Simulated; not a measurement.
# MnRh: the effect of functional

Crystal: MnRh.

```
Rh Mn
1.0
     2.83343    0.00000    0.00000
     0.00000    2.83343    0.00000
     0.00000    0.00000    3.62982
Rh Mn
1 1
Direct
  0.50000 0.50000 0.50000
  0.00000 0.00000 0.00000
```

The cell isn't the ideal one: volume scaled by 1.06.

Alike in all runs:

- Program: an electronic-structure code
- Task: single point
- Potentials or basis: built-in PAW
- k mesh: 10 × 10 × 8
- Occupations: fermi-dirac, width 0.05 eV
- Spin: collinear spin, ferromagnetic start
- Starting moments: [0.6, 4.0] μB

| functional | cutoff | pressure (GPa) | moment (μB) |
| --- | --- | --- | --- |
| LDA | 420 eV (not typed: the program's choice for these potentials) | -22.6 | 3.44 |
| PBEsol | 420 eV (not typed: the program's choice for these potentials) | -15.4 | 3.61 |
| r2SCAN | 500 eV (not typed: the program's choice for these potentials) | ? | ? |

What does the run with functional r2SCAN give?

Pressure -5.4 GPa; moment 4.10 μB.

Caveats: the PAW data sets come from PBE, with cores solved anew for the run's functional, which leaves a small shift of forces and pressure; the magnetic or orbital state may not be the lowest (some runs).

Runs at the PBE level aren't shown here.

Wall-clock times with 2 atoms in the input: LDA single point, 9.4 s; PBEsol single point, 12 s; r2SCAN single point, 31 s. They ran on one thread of Intel Xeon at 2.3 GHz. This isn't a like-for-like benchmark. The hosts were shared, so the times are rough. The program was a development build.
